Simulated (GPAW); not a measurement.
# Pb (Fm-3m) in GPAW: further runs

One crystal, Pb, is run at these levels: PBEsol; tasks: relaxation of cell and atoms.

All numbers are computed with GPAW 26.7.0; they aren't measurements. Logs are shortened: lines on timing, memory, paths and dates and some standing lists are left out, and cuts for length are marked. The log counts tension as positive stress, the text compression.

### Step 1. The crystal as given

The structure is cubic, space group Fm-3m (No. 225). The conventional cell has a = 4.950 Å, b = 4.950 Å, c = 4.950 Å, α = 90.00°, β = 90.00°, γ = 90.00°. Around Pb (site symmetry m-3m) lie 12 Pb at 3.50 Å.

### Step 2. Relaxation of cell and atoms, PBEsol, target pressure 5 GPa, at which the enthalpy is minimised

run.py reads:

```python
from ase import Atoms
from ase.filters import FrechetCellFilter
from ase.io import write
from ase.optimize import BFGS
from ase.units import GPa
from gpaw import GPAW, PW, setup_paths

setup_paths.insert(0, '.')

atoms = Atoms(['Pb'],
              cell=[[0.0, 2.47502, 2.47502],
                    [2.47502, 0.0, 2.47502],
                    [2.47502, 2.47502, 0.0]],
              scaled_positions=[[0.0, 0.0, 0.0]],
              pbc=True)

calc = GPAW(mode=PW(600),
            xc='PBEsol',
            kpts={'size': (9, 9, 9), 'gamma': True},
            occupations={'name': 'fermi-dirac', 'width': 0.05},
            nbands=14,
            convergence={'density': 1e-05, 'forces': 0.0001},
            maxiter=150,
            txt='gpaw.txt')
atoms.calc = calc
opt = BFGS(FrechetCellFilter(atoms, scalar_pressure=5 * GPa), trajectory='relax.traj', logfile='-')
done = opt.run(fmax=0.02, steps=60)
calc.write('gs.gpw')
write('result.traj', atoms)
print('Converged:', done)
print('Cell:', atoms.cell.cellpar().round(4))
print('Volume:', round(atoms.get_volume(), 4))
print(atoms.get_scaled_positions().round(5))
```

Potentials or basis: PAW data sets generated in the run's folder for this functional, pw.

Started as:

```console
gpaw-setup -f PBEsol Pb
OMP_NUM_THREADS=1 python run.py
```

gpaw.txt:

```text
__  _  _
 | _ |_)|_||  |
 |__||  | ||/\| - 26.7.0

Input parameters:
  mode=PW(ecut=600.0),
  convergence={'density': 1e-05, 'forces': 0.0001},
  kpts=MonkhorstPack(size=(9, 9, 9), gamma=True),
  maxiter=150,
  nbands=14,
  occupations=Occupations(name='fermi-dirac', width=0.05),
  xc=XC(name='PBEsol')

Diagonalizing LCAO Hamiltonian
Converting LCAO to pw mode

       Pb

Atoms  # Å, Bohr magnetons
|   | symbol |        x |        y |        z |    initial magnetic moments |
|---|--------|----------|----------|----------|-----------------------------|
| 0 |     Pb | 0.000000 | 0.000000 | 0.000000 | ( 0.0000,  0.0000,  0.0000) |

Unit cell  # Å
| periodic |        x |        y |        z |  lengths |    angles |
|----------|----------|----------|----------|----------|-----------|
|      yes | 0.000000 | 2.475020 | 2.475020 | 3.500207 | 60.000000 |
|      yes | 2.475020 | 0.000000 | 2.475020 | 3.500207 | 60.000000 |
|      yes | 2.475020 | 2.475020 | 0.000000 | 3.500207 | 60.000000 |

Number of symmetries: 48
Symmetry operations  # r_c * U_cc + t_c -> r_c
|    | kind |            matrix            |
|----|------|------------------------------|
|  0 |  σ   |  1, 0, 0,  1, 0,-1,  1,-1, 0 |
|  1 |  C2  |  1, 0, 0,  1,-1, 0,  1, 0,-1 |
|  2 |  E   |  1, 0, 0,  0, 1, 0,  0, 0, 1 |
|  3 |  σ   |  1, 0, 0,  0, 0, 1,  0, 1, 0 |
|  4 |  C4  |  1, 0,-1,  1, 0, 0,  1,-1, 0 |
|  5 |  S6  |  1, 0,-1,  1,-1, 0,  1, 0, 0 |
|  6 |  σ   |  1, 0,-1,  0, 1,-1,  0, 0,-1 |
|  7 |  C3  |  1, 0,-1,  0, 0,-1,  0, 1,-1 |
|  8 |  S6  |  1,-1, 0,  1, 0, 0,  1, 0,-1 |
[... 201 lines left out ...]
Stress tensor  # eV/Ang^3
|         x |         y |         z |
|-----------|-----------|-----------|
|  0.005372 | -0.000000 | -0.000000 |
| -0.000000 |  0.005372 | -0.000000 |
| -0.000000 | -0.000000 |  0.005372 |

Forces  # eV/Ang
|        x |       y |        z |
|----------|---------|----------|
| -0.00000 | 0.00000 | -0.00000 |  # Pb   0

Interpolating wave functions to new cell

       Pb

Atoms  # Å, Bohr magnetons
|   | symbol |         x |        y |         z |    initial magnetic moments |
|---|--------|-----------|----------|-----------|-----------------------------|
| 0 |     Pb | -0.000000 | 0.000000 | -0.000000 | ( 0.0000,  0.0000,  0.0000) |

Unit cell  # Å
| periodic |        x |        y |        z |  lengths |    angles |
|----------|----------|----------|----------|----------|-----------|
|      yes | 0.000000 | 2.436112 | 2.436112 | 3.445182 | 60.000000 |
|      yes | 2.436112 | 0.000000 | 2.436112 | 3.445182 | 60.000000 |
|      yes | 2.436112 | 2.436112 | 0.000000 | 3.445182 | 60.000000 |

Number of symmetries: 48
Symmetry operations  # r_c * U_cc + t_c -> r_c
|    | kind |            matrix            |
|----|------|------------------------------|
|  0 |  σ   |  1, 0, 0,  1, 0,-1,  1,-1, 0 |
|  1 |  C2  |  1, 0, 0,  1,-1, 0,  1, 0,-1 |
|  2 |  E   |  1, 0, 0,  0, 1, 0,  0, 0, 1 |
|  3 |  σ   |  1, 0, 0,  0, 0, 1,  0, 1, 0 |
|  4 |  C4  |  1, 0,-1,  1, 0, 0,  1,-1, 0 |
|  5 |  S6  |  1, 0,-1,  1,-1, 0,  1, 0, 0 |
|  6 |  σ   |  1, 0,-1,  0, 1,-1,  0, 0,-1 |
|  7 |  C3  |  1, 0,-1,  0, 0,-1,  0, 1,-1 |
|  8 |  S6  |  1,-1, 0,  1, 0, 0,  1, 0,-1 |
[... 202 lines left out ...]
Stress tensor  # eV/Ang^3
|         x |         y |         z |
|-----------|-----------|-----------|
| -0.009945 | -0.000000 | -0.000000 |
| -0.000000 | -0.009945 | -0.000000 |
| -0.000000 | -0.000000 | -0.009945 |

Forces  # eV/Ang
|        x |       y |       z |
|----------|---------|---------|
| -0.00000 | 0.00000 | 0.00000 |  # Pb   0

Interpolating wave functions to new cell

       Pb

Atoms  # Å, Bohr magnetons
|   | symbol |         x |         y |        z |    initial magnetic moments |
|---|--------|-----------|-----------|----------|-----------------------------|
| 0 |     Pb | -0.000000 | -0.000000 | 0.000000 | ( 0.0000,  0.0000,  0.0000) |

Unit cell  # Å
| periodic |         x |        y |        z |  lengths |    angles |
|----------|-----------|----------|----------|----------|-----------|
|      yes | -0.000000 | 2.388579 | 2.388579 | 3.377961 | 60.000000 |
|      yes |  2.388579 | 0.000000 | 2.388579 | 3.377961 | 60.000000 |
|      yes |  2.388579 | 2.388579 | 0.000000 | 3.377961 | 60.000000 |

Number of symmetries: 48
Symmetry operations  # r_c * U_cc + t_c -> r_c
|    | kind |            matrix            |
|----|------|------------------------------|
|  0 |  σ   |  1, 0, 0,  1, 0,-1,  1,-1, 0 |
|  1 |  C2  |  1, 0, 0,  1,-1, 0,  1, 0,-1 |
|  2 |  E   |  1, 0, 0,  0, 1, 0,  0, 0, 1 |
|  3 |  σ   |  1, 0, 0,  0, 0, 1,  0, 1, 0 |
|  4 |  C4  |  1, 0,-1,  1, 0, 0,  1,-1, 0 |
|  5 |  S6  |  1, 0,-1,  1,-1, 0,  1, 0, 0 |
|  6 |  σ   |  1, 0,-1,  0, 1,-1,  0, 0,-1 |
|  7 |  C3  |  1, 0,-1,  0, 0,-1,  0, 1,-1 |
|  8 |  S6  |  1,-1, 0,  1, 0, 0,  1, 0,-1 |
|  9 |  C4  |  1,-1, 0,  1, 0,-1,  1, 0, 0 |
| 10 |  C3  |  1,-1, 0,  0,-1, 1,  0,-1, 0 |
| 11 |  σ   |  1,-1, 0,  0,-1, 0,  0,-1, 1 |
| 12 |  σ   |  0, 1, 0,  1, 0, 0,  0, 0, 1 |
| 13 |  C4  |  0, 1, 0,  0, 1,-1, -1, 1, 0 |
[... 197 lines left out ...]
Stress tensor  # eV/Ang^3
|         x |         y |         z |
|-----------|-----------|-----------|
| -0.034065 |  0.000000 | -0.000000 |
|  0.000000 | -0.034065 | -0.000000 |
| -0.000000 | -0.000000 | -0.034065 |

Forces  # eV/Ang
|       x |       y |        z |
|---------|---------|----------|
| 0.00000 | 0.00000 | -0.00000 |  # Pb   0

Interpolating wave functions to new cell

       Pb

Atoms  # Å, Bohr magnetons
|   | symbol |         x |         y |        z |    initial magnetic moments |
|---|--------|-----------|-----------|----------|-----------------------------|
| 0 |     Pb | -0.000000 | -0.000000 | 0.000000 | ( 0.0000,  0.0000,  0.0000) |

Unit cell  # Å
| periodic |        x |        y |        z |  lengths |    angles |
|----------|----------|----------|----------|----------|-----------|
|      yes | 0.000000 | 2.393877 | 2.393877 | 3.385453 | 60.000000 |
|      yes | 2.393877 | 0.000000 | 2.393877 | 3.385453 | 60.000000 |
|      yes | 2.393877 | 2.393877 | 0.000000 | 3.385453 | 60.000000 |

Number of symmetries: 48
Symmetry operations  # r_c * U_cc + t_c -> r_c
|    | kind |            matrix            |
|----|------|------------------------------|
|  0 |  σ   |  1, 0, 0,  1, 0,-1,  1,-1, 0 |
|  1 |  C2  |  1, 0, 0,  1,-1, 0,  1, 0,-1 |
|  2 |  E   |  1, 0, 0,  0, 1, 0,  0, 0, 1 |
|  3 |  σ   |  1, 0, 0,  0, 0, 1,  0, 1, 0 |
|  4 |  C4  |  1, 0,-1,  1, 0, 0,  1,-1, 0 |
|  5 |  S6  |  1, 0,-1,  1,-1, 0,  1, 0, 0 |
|  6 |  σ   |  1, 0,-1,  0, 1,-1,  0, 0,-1 |
|  7 |  C3  |  1, 0,-1,  0, 0,-1,  0, 1,-1 |
|  8 |  S6  |  1,-1, 0,  1, 0, 0,  1, 0,-1 |
[... 201 lines left out ...]
Stress tensor  # eV/Ang^3
|         x |         y |         z |
|-----------|-----------|-----------|
| -0.031052 | -0.000000 | -0.000000 |
| -0.000000 | -0.031052 | -0.000000 |
| -0.000000 | -0.000000 | -0.031052 |

Forces  # eV/Ang
|       x |       y |        z |
|---------|---------|----------|
| 0.00000 | 0.00000 | -0.00000 |  # Pb   0

# Writing to gs.gpw (mode='')
```

stdout:

```text
Step          Energy          fmax
BFGS:    0       -3.320786        1.109173
BFGS:    1       -3.361951        0.614790
BFGS:    2       -3.378175        0.077881
BFGS:    3       -3.378425        0.004258
Converged: True
Cell: [ 3.3855  3.3855  3.3855 60.     60.     60.    ]
Volume: 27.4369
[[0. 0. 0.]]
```

Wall time 36 s (1 thread of Intel Xeon Platinum 8259CL at 2.50GHz (Skylake/Cascade Lake), shared host); peak memory 0.16 GiB.

Results:

| Property | Result |
| --- | --- |
| Free energy | -4.2347 eV |
| Relaxed volume | 27.44 Å³/atom |
| Relaxed cell | a = 3.385 Å, b = 3.385 Å, c = 3.385 Å, α = 60.00°, β = 60.00°, γ = 60.00° |
| Space group after relaxing (to 0.05 Å) | Fm-3m (No. 225) |
| Energy change on relaxing (the enthalpy is what falls) | +32.9 meV/atom |
| Ionic steps | 4 |
| Pressure after relaxing | 5.0 GPa |
| Band gap on the k mesh | none (metal or under the smearing width) |

The path:
| step | energy change (eV) | largest force (eV/Å) | pressure (GPa) | volume (Å³) |
| --- | --- | --- | --- | --- |
| 1 | 0.0000 | 0.0000 | -0.86 | 30.32 |
| 2 | 0.0029 | 0.0000 | 1.59 | 28.91 |
| 3 | 0.0389 | 0.0000 | 5.46 | 27.26 |
| 4 | 0.0329 | 0.0000 | 4.98 | 27.44 |

Final structure:
```yaml
crystal:
  lattice:
    - [0.00000, 2.39388, 2.39388]
    - [2.39388, 0.00000, 2.39388]
    - [2.39388, 2.39388, 0.00000]
  atoms:
    - { symbol: Pb, position: [0.00000, 0.00000, 0.00000] }
```

Caveat: the real-space grid changes only in steps as the cell moves.

### Step 3. Relaxation of cell and atoms, PBEsol, target pressure 10 GPa, at which the enthalpy is minimised

run.py: that of step 2 with these lines changed.

```diff
@@ -25,3 +25,3 @@
 atoms.calc = calc
-opt = BFGS(FrechetCellFilter(atoms, scalar_pressure=5 * GPa), trajectory='relax.traj', logfile='-')
+opt = BFGS(FrechetCellFilter(atoms, scalar_pressure=10 * GPa), trajectory='relax.traj', logfile='-')
 done = opt.run(fmax=0.02, steps=60)
```

Potentials or basis: PAW data sets generated in the run's folder for this functional, pw.

Started as:

```console
gpaw-setup -f PBEsol Pb
OMP_NUM_THREADS=1 python run.py
```

Wall time 37 s (1 thread of Intel Xeon Platinum 8259CL at 2.50GHz (Skylake/Cascade Lake), shared host); peak memory 0.16 GiB.

It converged, with:

```yaml
Free_energy: -4.1605 eV
Relaxed_volume: 25.81 Å³/atom
Relaxed_cell: a = 3.317 Å, b = 3.317 Å, c = 3.317 Å, α = 60.00°, β = 60.00°, γ = 60.00°
Space_group_after_relaxing_to_0.05_Å: Fm-3m (No. 225)
Energy_change_on_relaxing_the_enthalpy_is_what_falls: +107.4 meV/atom
Ionic_steps: 4
Pressure_after_relaxing: 9.9 GPa
Band_gap_on_the_k_mesh: none (metal or under the smearing width)
```

Step by step:
| step | energy change (eV) | largest force (eV/Å) | pressure (GPa) | volume (Å³) |
| --- | --- | --- | --- | --- |
| 1 | 0.0000 | 0.0000 | -0.86 | 30.32 |
| 2 | 0.0235 | 0.0000 | 4.14 | 27.77 |
| 3 | 0.1294 | 0.0000 | 11.15 | 25.48 |
| 4 | 0.1074 | 0.0000 | 9.91 | 25.81 |

Final structure:
```cif
data_structure
_symmetry_space_group_name_H-M 'P 1'
_symmetry_Int_Tables_number 1
_cell_length_a 3.3174
_cell_length_b 3.3174
_cell_length_c 3.3174
_cell_angle_alpha 60.000
_cell_angle_beta 60.000
_cell_angle_gamma 60.000
_cell_volume 25.81
loop_
_atom_site_label
_atom_site_type_symbol
_atom_site_fract_x
_atom_site_fract_y
_atom_site_fract_z
_atom_site_occupancy
Pb1 Pb 0.00000 0.00000 0.00000 1
```

Levels at points of the mesh, in eV from the Fermi level:
```
           k point  band 4  band 5  band 6  band 7  band 8  band 9  band 10
(0.00, 0.00, 0.00)  -16.74  -16.74  -12.72    8.91    8.91    8.91    10.08
```

Caveat: the real-space grid changes only in steps as the cell moves. Spin-orbit coupling is left out, which matters for the levels of Pb.
